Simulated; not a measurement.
Predict the output of the script below (the DFT code, driven from Python).

The script reads `input.yaml`:
```yaml
crystal:
  lattice:
    - [0.0, 2.383, 2.383]
    - [2.383, 0.0, 2.383]
    - [2.383, 2.383, 0.0]
  atoms:
    - { symbol: Lu, position: [0.0, 0.0, 0.0] }
    - { symbol: "N", position: [0.5, 0.5, 0.5] }
kpoints:
  mp_grid: { kspacing: 0.4 }
hamiltonian:
  xc: pbesol
  pseudopotentials: { kind: paw_fr }
scf:
  occupations: { method: fixed }
  convergence: { dr2_threshold: 1.0e-06 }
output:
  stress: true
  eigenvalues: true
magnetization:
  noncollinear: true
  spin_orbit: true
relax:
  f_tol: 0.01
```

Script `convert_lun.py`:
```python
# -*- coding: utf-8 -*-
"""Turn an input file for LuN into a chain of calls."""

import dft as az

calculation = az.Calculation.from_yaml("input.yaml")
print(calculation.to_python())
```

Output of `python convert_lun.py`:
```text
(
    az.Lattice.of(((0.0, 2.383, 2.383), (2.383, 0.0, 2.383), (2.383, 2.383, 0.0)))
    .atom("Lu", (0.0, 0.0, 0.0))
    .atom("N", (0.5, 0.5, 0.5))
    .calculation()
    .kpoints(spacing=0.4)
    .functional("pbesol")
    .pseudopotentials(kind="paw_fr")
    .spin("noncollinear", soc=True)
    .scf(tolerance=1e-06)
    .occupations(method="fixed")
    .relax(force_tolerance=0.01)
    .stress()
    .band_table(publish=True)
)
```

The input is only written out: it wasn't run, and its settings aren't tested.

(A comment or docstring line of the script was reworded after the run, the code is as it ran.)

Run time: the run behind this (2 atoms in its input) took 0.4 s of wall time on one thread of Intel Xeon Platinum 8488C (Sapphire Rapids). The host was shared, and the program was a development build.
